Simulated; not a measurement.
Input and command of a calculation (plane waves; scalar-relativistic PAW potentials unless the input names others):

```yaml
crystal:
  lattice:
    - [0.0, 3.1932088666, 3.1932088666]
    - [3.1932088666, 0.0, 3.1932088666]
    - [3.1932088666, 3.1932088666, 0.0]
  atoms:
    - { symbol: k, position: [0.0, 0.0, 0.0] }
basis:
  ecutwfc: 420
kpoints:
  mp_grid: { grid: [12, 12, 12] }
hamiltonian:
  xc: pbe
  dispersion: d3bj
scf:
  occupations: { method: gaussian, width: 0.1 }
  max_iter: 75
output:
  forces: true
  eigenvalues: true
  stress: true
```

```bash
dft run input.yaml --threads 1 --pin off --max-ram 2560MiB --backend cpu --events-out ev --progress --plain --runs-dir out
```

Question: What will the program do with this input?

Answer: The program refuses it, because of an unknown element (crystal.atoms[0].symbol: "K" → "k"). With the sound run's settings it is accepted.

Abridged log:
```
Error: YAML parse error: error: line 7 column 17: `k` is not an element symbol (H … Og, case-exact)
 --> <input>:7:17
  |
5 |     - [3.1932088666, 3.1932088666, 0.0]
6 |   atoms:
7 |     - { symbol: k, position: [0.0, 0.0, 0.0] }
  |                 ^ `k` is not an element symbol (H … Og, case-exact)
8 | basis:
9 |   ecutwfc: 420
  |
```